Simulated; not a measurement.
## What moves the field gradients of SiP₂O₇?

Cell of run 1: a COD entry.

Space group P2_1/c (No. 14); a = 4.3042, b = 7.1505, c = 6.2987 Å, β = 103.80°.

| site | Wyckoff | site symmetry | x | y | z |
| --- | --- | --- | --- | --- | --- |
| Si | 2b | -1 | 0.5000 | 0.5000 | 0.5000 |
| P | 4e | 1 | 0.8871 | 0.6117 | 0.1829 |
| O7 | 4e | 1 | 0.6495 | 0.4887 | 0.2626 |
| O11 | 4e | 1 | 0.7359 | 0.7930 | 0.0911 |
| O15 | 4e | 1 | 0.1901 | 0.6434 | 0.3610 |
| O19 | 2c | -1 | 0.0000 | 0.5000 | 0.0000 |

One atom of each set is listed.

Relaxed positions (PBE, cell held):

Si (0.5000, 0.5000, 0.5000)
P (0.8865, 0.6120, 0.1837)
O7 (0.6455, 0.4877, 0.2601)
O11 (0.7370, 0.7946, 0.0906)
O15 (0.1899, 0.6460, 0.3628)
O19 (0.0000, 0.5000, 0.0000)

All runs are DFT with the program (plane waves and PAW, scalar-relativistic unless spin–orbit coupling is named, Γ-centred meshes, Fermi–Dirac smearing where given) in this cell.

Run 1: PBE, atoms as given; 420 eV, 6×3×4 k-points, smearing 0.02 eV.
Run 2: PBE, atoms relaxed; 420 eV, 6×3×4 k-points, smearing 0.02 eV.
Run 3: r2SCAN, at the relaxed atoms; 500 eV, 6×3×4 k-points, smearing 0.02 eV.

| run | O7 V_zz (η) | O11 V_zz (η) | O15 V_zz (η) | O19 V_zz (η) |
| --- | --- | --- | --- | --- |
| 1 | 12.19 (0.42) | 13.62 (0.15) | 12.42 (0.33) | 16.68 (0.05) |
| 2 | ? | ? | ? | ? |
| 3 | 12.27 (0.45) | 13.98 (0.14) | 12.58 (0.34) | 17.18 (0.04) |

V_zz in 10²¹ V/m²; 4 of the 6 sets of like atoms are followed.

Q: Estimate the row of run 2.

A: O7: 12.12 (0.45); O11: 13.82 (0.14); O15: 12.41 (0.34); O19: 16.90 (0.05). It lies nearest to run 3, from whose tensors on these sites it differs by 0.29 at most (largest principal value of the difference, on O19). Taken one at a time, the positions of the atoms (as given or relaxed) move the tensors on these sites by up to 0.44 (largest principal value of the change, on O7), the functional (r2SCAN with its higher cutoff) by 0.29 (O19).

In runs 1, 3 the atoms aren't at the calculated equilibrium (largest force 0.38, 0.51 eV/Å). The cell isn't the equilibrium one in runs 1, 2 (calculated pressure 8, 6 GPa), and the entry's cell may itself be off.

Run times: 3 timed runs behind this (inputs of 20 atoms) took 23 to 53 s of wall time each, on one thread of Intel Xeon 6975P-C (Granite Rapids). Launch command: `dft run input.yaml --threads 1 --pin off --max-ram 3072MiB --backend cpu --events-out ev --progress --plain --runs-dir out`. The hosts were shared with other jobs. The program was a development build.
